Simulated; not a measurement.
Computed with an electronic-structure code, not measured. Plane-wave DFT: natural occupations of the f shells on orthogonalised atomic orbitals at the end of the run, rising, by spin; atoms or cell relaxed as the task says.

```
cell
1.0
    -4.2422    8.4844    0.0000
    -8.4844   -4.2422    0.0000
     6.3633   -2.1211    7.4768
Ge Ho La Pt
10 1 9 10
Direct
  0.7695 0.8695 0.3389
  0.5695 0.4695 0.3389
  0.3695 0.0695 0.3389
  0.1695 0.6695 0.3389
  0.9695 0.2695 0.3389
  0.3195 0.7195 0.8389
  0.1195 0.3195 0.8389
  0.9195 0.9195 0.8389
  0.7195 0.5195 0.8389
  0.5195 0.1195 0.8389
  0.5493 0.8493 0.4986
  0.3493 0.4493 0.4986
  0.1493 0.0493 0.4986
  0.9493 0.6493 0.4986
  0.7493 0.2493 0.4986
  0.8993 0.2993 0.9986
  0.6993 0.8993 0.9986
  0.4993 0.4993 0.9986
  0.2993 0.0993 0.9986
  0.0993 0.6993 0.9986
  0.9352 0.0352 0.6705
  0.7352 0.6352 0.6705
  0.5352 0.2352 0.6705
  0.3352 0.8352 0.6705
  0.1352 0.4352 0.6705
  0.0852 0.0852 0.1705
  0.8852 0.6852 0.1705
  0.6852 0.2852 0.1705
  0.4852 0.8852 0.1705
  0.2852 0.4852 0.1705
```

Starting moments (μB): Ho 4; others 0.

- cell charge: 0 e
- spin: collinear
- scf start: searched state
- lower state search: off
- functional: PBEsol
- wave cutoff: 420 eV
- k mesh: 3, 3, 3
- k shift: 0, 0, 0 mesh steps
- gaussian smearing: 0.05 eV
- task: relax atoms

Task: How are the f shells occupied at the end?

Result: 

| shell atom | shell element | shell spin | shell occupation 1 (e) | shell occupation 2 (e) | shell occupation 3 (e) | shell occupation 4 (e) | shell occupation 5 (e) | shell occupation 6 (e) | shell occupation 7 (e) |
| --- | --- | --- | --- | --- | --- | --- | --- | --- | --- |
| 11 | Ho | up | 1 | 1 | 1 | 1 | 1 | 1 | 1 |
| 11 | Ho | down | 0.01 | 0.02 | 0.03 | 0.49 | 0.97 | 0.97 | 0.99 |

Caveats: 4f shell without a U, which puts 4f levels too near the Fermi level; occupations loosely converged; open f or d shells may hold a state above the lowest; the supercell is small; a known weakness of the program can leave open 4f or 5f shells on a higher state.

Wall time of the runs: PBEsol single point (30 atoms), 26 s; PBEsol cell relaxation (6 atoms), 67 s; PBEsol relaxation (30 atoms), 8.6 min. They ran on 8 threads of Arm Neoverse V2. Launch command: `dft run input.yaml --threads 8 --pin off --max-ram 14336MiB --backend cpu --events-out ev --progress --plain --runs-dir out`. The times give a sense of scale, and aren't a controlled comparison. The hosts were shared with other jobs. The program was a development build.
